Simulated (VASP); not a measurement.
Runs of VASP 6.6.1 on CsI. Symmetry: Fm-3m, No. 225, cubic system. Conventional cell: a = 7.810 Å, b = 7.810 Å, c = 7.810 Å, α = 90.00°, β = 90.00°, γ = 90.00°. Cs (site symmetry m-3m) has 6 I at 3.91 Å as nearest neighbours. I (site symmetry m-3m) is surrounded by 6 Cs at 3.91 Å. The cell comes from a database or a generator and needn't be the stable form of this composition.

```tsv
level	cell	smearing	gap on the mesh (eV)	pressure (GPa)
r2SCAN	volume scaled by 0.96	gaussian 0.025 eV	4.53	0.4
r2SCAN	volume scaled by 1.06	gaussian 0.025 eV	(c)	-0.5
PBE	as given	fermi-dirac 0.05 eV	3.90	0.2
PBE	volume scaled by 1.02	fermi-dirac 0.05 eV	3.85	(b)
PBE	volume scaled by 0.96	fermi-dirac 0.05 eV	(a)	0.6
PBE	volume scaled by 1.06	fermi-dirac 0.05 eV	3.78	-0.3
```

Alike in all rows: task single point; potentials or basis VASP PAW PBE potentials, release 64 (Cs_sv, I); no spin polarisation; k mesh 6 × 6 × 6; cutoff (eV) 520.

Fill in the values left out.

(a) 3.98; (b) 0.0; (c) 4.32.

Caveats: spin-orbit coupling is left out, which moves the levels of the heavy elements; the PAW data sets were made with another functional, which shifts forces and pressure a little (some runs).

A k mesh can miss the band edges, and the runs leave out spin-orbit coupling on Cs, I.

Wall time of the runs with 2 atoms in the input: PBE single point (4 runs), 44 to 70 s each on one MPI rank of AMD EPYC 7R43 (Zen 3); r2SCAN single point (2 runs), 97 to 99 s each on one MPI rank of Intel Xeon Platinum 8375C (Ice Lake). Launch command: `mpirun -np 1 vasp_std > vasp.out`. This isn't a like-for-like benchmark. The hosts were shared with other jobs.
